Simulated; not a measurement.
Input and command of a calculation (plane waves; scalar-relativistic PAW potentials unless the input names others):

```yaml
crystal:
  lattice:
    - [2.02398, -2.02398, 0.0]
    - [2.02398, 0.0, -2.02398]
    - [10.79456, 6.7466, 6.7466]
  atoms:
    - { symbol: Al, position: [0.6111222222, 0.6111222222, 0.0833166667] }
    - { symbol: Al, position: [-0.6111, -0.6111, 0.91665] }
    - { symbol: Al, position: [0.1666777778, 0.1666777778, 0.2499833333] }
    - { symbol: Al, position: [0.2777888889, 0.2777888889, 0.5833166667] }
    - { symbol: Al, position: [-0.2777666667, -0.2777666667, 0.41665] }
    - { symbol: Al, position: [-0.1666555556, -0.1666555556, 0.7499833333] }
basis:
  ecutwfc: 420
kpoints:
  mp_grid: { grid: [19, 19, 4] }
hamiltonian:
  xc: lda
scf:
  occupations: { method: gaussian, width: 0.15 }
  conv_thr: 60
  max_iter: 50
output:
  forces: true
  eigenvalues: true
  stress: true
```

```bash
dft run input.yaml --threads 2 --pin off --max-ram 5120MiB --backend cpu --events-out ev --progress --plain --runs-dir out
```

Task: What is wrong with this input?

Result: The program refuses it, because of a keyword of another program (scf.conv_thr: not typed → 60). Without that key it is accepted.

Abridged log:
```
Error: YAML parse error: error: line 21 column 3: unknown field `conv_thr`, expected one of max_iter, algorithm, n_extra_bands, self_checks, convergence, lower_state_search, omitted_lower_state_checks, lower_solution_reach, mixing, occupations, eigensolver, initial_density, exx
  --> <input>:21:3
   |
19 | scf:
20 |   occupations: { method: gaussian, width: 0.15 }
21 |   conv_thr: 60
   |   ^ unknown field `conv_thr`, expected one of max_iter, algorithm, n_extra_bands, self_checks, convergence, lower_state_search, omitted_lower_state_checks, lower_solution_reach, mixing, occupations, eigensolver, initial_density, exx
22 |   max_iter: 50
23 | output:
   |
```